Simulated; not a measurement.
BiSe (Fm-3m): electronic heat capacity and spin susceptibility from the density of states

Level of theory: DFT PBE, scalar-relativistic, plane waves, PAW.

Plane waves to 420 eV, a k mesh through Γ of 12×12×12 on the computed 2-atom cell and Gaussian smearing (0.10 eV); no spin polarisation.

Relaxed cell: Fm-3m, a = 6.160 Å, b = 6.160 Å, c = 6.160 Å, α = 90.00°, β = 90.00°, γ = 90.00°, 2 atoms in the primitive cell. Whether it is the stable form of this composition wasn't checked.

The density of states at the Fermi level is 1.575 states/eV in the cell of 2 atoms (1 formula unit; both spins, tetrahedra on a 18×18×18 mesh).

Q: What Sommerfeld coefficient and Pauli susceptibility does this give?

A: Per formula unit N(E_F) = 1.575 states/eV. γ = (π²/3) k_B² N(E_F) N_A = 2.357 mJ/(mol K²) per state/eV, so γ = 3.7 mJ/(mol K²), a mole of formula units. χ_P = μ_B² N(E_F) N_A = 3.23×10⁻⁵ emu/mol per state/eV gives 5.1×10⁻⁵ emu/mol. This is the bare band result: a measured γ of the same phase is as a rule larger by a factor 1 + λ from phonons and spin fluctuations, the spin part of χ is larger by the Stoner factor, and a measured χ also holds orbital and core terms. N(E_F) at one energy is sensitive to the mesh where the density of states has sharp peaks.

Spin-orbit coupling is left out, which matters for the bands of heavy elements. Spin polarisation was left out, and a magnetic state may lie lower.

Run time: a run of the PBE single point behind this (2 atoms in its input) needed 25 s on one thread of Arm Neoverse V1. Launch command: `dft run input.yaml --threads 1 --pin off --max-ram 2560MiB --backend cpu --events-out ev --progress --plain --runs-dir out`. The host was shared, and the program was a development build.
